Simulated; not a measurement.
Two-dimensional strain map in BaGaSnH

All numbers below come from DFT PBE, scalar-relativistic, plane waves, PAW. Cutoff 420 eV, Γ-centred 9×9×6 k-points, Gaussian smearing of 0.03 eV. No spin polarisation. Energies are free energies at this smearing, counted from the undisturbed cell; pressure is positive in compression.

Reference structure (as given, not relaxed at this level; it stands at 0.0 GPa, and it needn't be the usual structure):

```yaml
crystal:
  lattice:
    - [4.59140, 0.00000, 0.00000]
    - [-2.29570, 3.97627, 0.00000]
    - [0.00000, 0.00000, 5.42570]
  atoms:
    - { symbol: Ba, position: [0.33333, 0.66667, 0.00000] }
    - { symbol: Ga, position: [0.00000, 0.00000, 0.58770] }
    - { symbol: Sn, position: [0.66667, 0.33333, 0.45940] }
    - { symbol: H, position: [0.00000, 0.00000, 0.90920] }
```

The cell is strained by p along both x and y and by q along z, fractional coordinates fixed. Points are written (p, q).

Energy above the undisturbed cell in meV/atom (a dash: not computed):

```
 p \ q  -0.050  0.000  0.050
-0.050    82.5   52.0      ?
 0.000    11.9    0.0      ?
 0.050    36.3   36.9   58.5
```

Task: Fill in the withheld energies.

Result: (-0.050, 0.050): 49.7; (0.000, 0.050): 12.1.

Run times: 9 of the runs behind this (PBE single point; inputs of 4 atoms) took 10 to 14 s of wall time each (median 12 s), on one thread (processor not recorded). Launch command: `dft run input.yaml --threads 1 --pin off --max-ram 1228MiB --backend cpu --events-out ev --progress --plain --runs-dir out`. The program was a development build.
